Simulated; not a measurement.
Crystal: SbAs.

```
Sb As
1.0
     2.11402    1.22053    3.71659
    -2.11402    1.22053    3.71659
     0.00000   -2.44106    3.71659
Sb As
1 1
Direct
  0.77090 0.77090 0.77090
  0.22910 0.22910 0.22910
```

The cell is a database's computed one.

The cell isn't the ideal one: strained by +4 %.

A run of the program on this cell left the log below. Logs are shortened: lines on timing, memory, paths and dates and some standing lists are left out, and cuts for length are marked.

```text
Warning: output.stress: scf.convergence.dr2_threshold = 1e-7 eV (the SCF's general default) is looser than the 2e-10 eV advised for a printed stress (1e-10 eV for each atom of the cell: 2). What an SCF threshold leaves in a stress goes as its square root, and in the free energy as the threshold itself, and one threshold admits the most on a small cell: of the crystals measured, under no hybrid functional and no lock of the moments, on runs that ended without the residual-converged pass, on stresses that held no estimate of that error, the worst erred by over 100 MPa in a component at 1e-7 eV an atom and by under 5 at 1e-10. Every solve of this run answers to scf.convergence.dr2_threshold, and the tensor of one is reported: a single SCF on the reported geometry and on this run's grids (its basis.xc_grid and basis.ecutrho_ratio typed), with scf.convergence.dr2_threshold at 2e-10 eV or tighter, prints it and tightens no other solve. Else set scf.convergence.dr2_threshold to 2e-10 eV or tighter. The threshold is an SCF's pass mark: one that does not reach it within its budget of iterations ends unconverged, or closes short of it on a stop that the run arms, and scf.convergence.dr2_threshold's page says what that costs each kind of run
Warning: RAYON_NUM_THREADS=2 ignored (pool sized by the plan → 2); use --threads N
Engine: dft, aarch64-unknown-linux-gnu
Pseudopotentials: kind: paw
Pseudopotential: Sb, paw, valence charge 15, recommended cutoff 420 eV (normal), Sb.paw
Pseudopotential: As, paw, valence charge 15, recommended cutoff 420 eV (normal), As.paw
Functional definition: PBE
  parameter kappa = 0.804
  parameter beta = 0.06672455060314922
  exchange = pbe_x(kappa = kappa, mu = beta*pi^2/3)
  correlation = pbe_c(beta = beta)
Crystal: 2 atoms, lattice volume = 57.538 Å³
Basis set: ecut = 420 eV, 1141 PW (Γ), exchange–correlation on 60×60×60 points (8 copies of the dense FFT grid, shifted against one another)
Bands: 19, of which v1, the nominal top of the filled ones, is band 15 counted from 1 (14 counted from 0)
Symmetry: 6 space group operations
Space group: R3m (ITA 160), of the structure as read, at distance tolerance 3.9e-5 Å
k-points: 65 of 512 (time reversal used)
Non-local potential: Sb, projectors of the file, l = 0: 2, l = 1: 2, l = 2: 2, l = 3: 2
Non-local potential: As, projectors of the file, l = 0: 2, l = 1: 2, l = 2: 3, l = 3: 1
PAW form: soft (Blöchl's): semilocal exchange-correlation on the pseudo side does not see the compensation charge
PAW one-centre angular grid: Sb, 590 points (default); XC on 64 Gauss nodes
PAW one-centre angular grid: As, 590 points (default); XC on 64 Gauss nodes
Initial density: superposition of atomic densities (neutral atoms: chi_scale 0, normalization atom), corrected by the library's trained network
Initial wavefunctions: pseudopotential atomic-orbital guess
Functional: x = pbe(κ = 0.804, μ = 0.2195149727645171), c = pbe(β = 0.06672455060314922)
SCF iter   1: F=—  HF=-11340.609346 eV  |F-HF|=—  |Δ(HF+E_count)|=         —  Δρ=1.73e-3  dr2=2.72e-3  ethr=1.77e-3  ⟨swp⟩=5.9  Hψ=6168  notcnv=0
[... 52 lines left out ...]
Fermi energy:    8.666501 eV
--- Per-component energies (eV) ---
  E_band       = -445.347662
  E_kinetic    = 306.758702
  E_local      = -3480.207941  (includes V_loc(G=0)·N_el)
  E_nonlocal   = -309.194092
  E_hartree    = 1735.717639
  E_xc         = -216.428167
  E_vxc        = -173.739227  (∫ρ·V_xc dr)
  E_paw        = -6409.316954  (= ΣΔE_a)
  E_vpaw       = -260.400407  (= ΣTr[D̂ρ^β])
  E_aug_tail   = 0.000006  (compensation charges beyond the density's cutoff)
  E_ewald      = -2967.938635
  E_smearing   = -0.001353  (= −TS)
  E_closure    = 0.000000  (closes the sum)
  Σ components = -11340.610796   (vs F -11340.610796, Δ=0.00e0)
--- Forces (eV/Å), atoms counted from 1 ---
  atom   1  Sb    -0.00000000     0.00000000     0.00013375
  atom   2  As     0.00000000    -0.00000000    -0.00013290
  max |Σ_I F_I| component: 8.53e-7 eV/Å
--- Stress (GPa, compression-positive) ---
       -3.783013       0.000000       0.000000
       -0.000000      -3.783013       0.000000
        0.000000       0.000000      -1.496650
  P = ⅓ Tr σ = -3.0209 GPa (-30.209 kbar)
--- Band table (eV; the first three rows and the last of 65) ---
  k-point 0: bands = ["-27.1213", "-27.1213", "-27.1034", "-27.1034", "-27.0958", "-20.6017", "-20.6017", "-20.5736", "-20.5736", "-20.5665", "-4.2473", "2.9444", "6.9120", "6.9120", "7.0267", "10.4741", "11.4271", "11.4271", "14.7404"]
  k-point 1: bands = ["-27.1212", "-27.1212", "-27.1034", "-27.1034", "-27.0957", "-20.6018", "-20.6009", "-20.5738", "-20.5738", "-20.5660", "-4.0867", "2.4273", "6.8430", "6.8771", "7.1848", "10.4785", "11.0497", "11.2028", "14.0706"]
  k-point 2: bands = ["-27.1212", "-27.1209", "-27.1033", "-27.1033", "-27.0956", "-20.6023", "-20.5991", "-20.5745", "-20.5744", "-20.5647", "-3.6168", "1.2536", "6.6980", "6.7778", "7.5503", "9.8710", "10.4738", "10.6352", "14.1764"]
  k-point 64: bands = ["-27.1212", "-27.1212", "-27.1030", "-27.1030", "-27.0956", "-20.6024", "-20.6024", "-20.5720", "-20.5720", "-20.5654", "-3.1206", "0.0123", "7.2016", "7.2016", "7.7108", "9.3399", "9.3399", "9.9421", "15.9149"]
--- Relaxed structure (4 steps of the walk, 3 accepted, 0 SCFs on fresh bases) ---
  F+E_penalty+E_count = -11340.61079565 eV   max|allowed force component| = 1.333e-4 eV/Å
  atoms:
    - { symbol: Sb, position: [0.7723358914752307, 0.7723358914752307, 0.7723358914752309] }
    - { symbol: As, position: [0.2276661085247692, 0.2276661085247692, 0.22766610852476926] }
```

Q: Write the input and the command behind it.

A: Relaxation of the atoms with PBE, no spin polarisation. The files as run (others can give the same):

input.yaml
```yaml
crystal:
  lattice:
    - [2.1140226868, 1.2205315673, 3.7165943]
    - [-2.1140226868, 1.2205315673, 3.7165943]
    - [0.0, -2.4410631345, 3.7165943]
  atoms:
    - { symbol: Sb, position: [0.77090159, 0.77090159, 0.77090159] }
    - { symbol: As, position: [0.22910041, 0.22910041, 0.22910041] }
hamiltonian:
  xc: pbe
  pseudopotentials: { kind: paw }
kpoints:
  mp_grid: { grid: [8, 8, 8] }
scf:
  occupations: { method: fermi_dirac, width: 0.05 }
output:
  forces: true
  stress: true
  eigenvalues: true
relax:
  f_tol: 0.01
  max_steps: 40
```

Potentials or basis: built-in PAW.
Run with:
```bash
$ dft run input.yaml --threads 2 --pin off --max-ram 5632MiB --backend cpu --events-out ev --progress --plain --runs-dir out
```

Caveat: the thresholds are loose for stress.

The PBE relaxation behind this (2 atoms in its input) needed 15 s on 2 threads of Arm Neoverse V1, with a peak memory of 0.41 GiB. The host was shared, and the program was a development build.
